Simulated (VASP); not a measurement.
GaAgSe2:

```
Ag Se Ga
1.0
     6.89656    0.00000    0.00000
     1.69030    6.68621    0.00000
    -4.29343   -3.34311    4.23705
Ag Se Ga
2 4 2
Cartesian
  3.4483 0.0000 2.1185
  0.0000 0.0000 0.0000
  2.0182 4.0508 0.1623
  5.4665 4.0508 1.9562
  0.1285 -2.3793 4.0748
  0.9737 0.9638 2.2808
  0.8452 3.3431 2.1185
  4.2934 3.3431 0.0000
```

```yaml
Program: VASP 6.6.1
Task: relaxation of cell and atoms
Functional: BEEF-vdW
Potentials_or_basis: VASP PAW PBE potentials, release 64 (Ag, Se, Ga_d)
Cutoff: 600 eV
k_mesh: 6 × 6 × 6
Occupations: gaussian, width 0.05 eV
Spin: no spin polarisation
```

At the start: pressure 4.9 GPa; volume 24.42 Å³/atom.

Where does the relaxation end?

Over 8 steps the energy falls by 31.9 meV/atom and the volume is 26.44 Å³/atom (+8.2 %); space group I-42d (No. 122, to 0.05 Å).

Step by step:
```
step  energy change (eV)  largest force (eV/Å)  pressure (GPa)  volume (Å³)
   1              0.0000                0.4663            4.87       195.38
   2             -0.2350                0.0070           -1.06       217.13
   3             -0.2519                0.0915           -0.05       212.22
   4             -0.2518                0.0852           -0.13       212.57
   5             -0.2533                0.0574           -0.10       212.36
   6             -0.2547                0.0092           -0.05       211.99
   7             -0.2548                0.0083           -0.05       211.86
   8             -0.2550                0.0003            0.02       211.49
```

Final structure:
```yaml
crystal:
  lattice:
    - [7.08470, 0.00592, 0.00000]
    - [1.74216, 6.86716, 0.00000]
    - [-4.41343, -3.43654, 4.34797]
  atoms:
    - { symbol: Ag, position: [0.75000, 0.25000, 0.50000] }
    - { symbol: Ag, position: [0.00000, 0.00000, 0.00000] }
    - { symbol: Se, position: [0.15799, 0.62500, 0.03299] }
    - { symbol: Se, position: [0.87500, 0.84201, 0.46701] }
    - { symbol: Se, position: [0.59201, 0.12500, 0.96701] }
    - { symbol: Se, position: [0.37500, 0.40799, 0.53299] }
    - { symbol: Ga, position: [0.25000, 0.75000, 0.50000] }
    - { symbol: Ga, position: [0.50000, 0.50000, 0.00000] }
```

Caveat: the PAW data sets were made with another functional, which shifts forces and pressure a little.

Run time: the BEEF-vdW cell relaxation behind this (8 atoms in its input) took 39 min of wall time on one MPI rank of Intel Xeon 6975P-C (Granite Rapids). The host was shared, so the time is rough.
